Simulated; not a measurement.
The system is Pb.

```xyz
4
Lattice="3.5244 0.0000 0.0000 -1.7622 3.0522 0.0000 0.0000 0.0000 11.4952" Properties=species:S:1:pos:R:3 pbc="T T T"
Pb    1.7622    1.0174    8.6214
Pb    0.0000    0.0000    5.7476
Pb    0.0000    2.0348    2.8738
Pb    0.0000    0.0000    0.0000
```

This isn't the form of Pb at room conditions, which is fcc.

Base run:

* Program: an electronic-structure code
* Functional: PBEsol
* Potentials or basis: all-electron LAPW, scalar-relativistic
* Cutoff: 140 eV (chosen from the basis error)
* Basis error allowed: 0.002 eV/atom
* k mesh: 9 × 9 × 3
* Occupations: fermi-dirac, width 0.05 eV
* Spin: no spin polarisation

Its results: pressure -1.5 GPa.

Problem. The run is repeated on the same cell with these changes: functional from PBEsol to r2SCAN. What comes out?

Solution. Pressure 0.1 GPa.

Wall times with 4 atoms in the input: PBEsol band structure, 54 s; r2SCAN band structure, 62 s. They ran on 2 threads of Arm Neoverse N1. Each time covers all that its run computed. The hosts were shared, and the program was a development build.
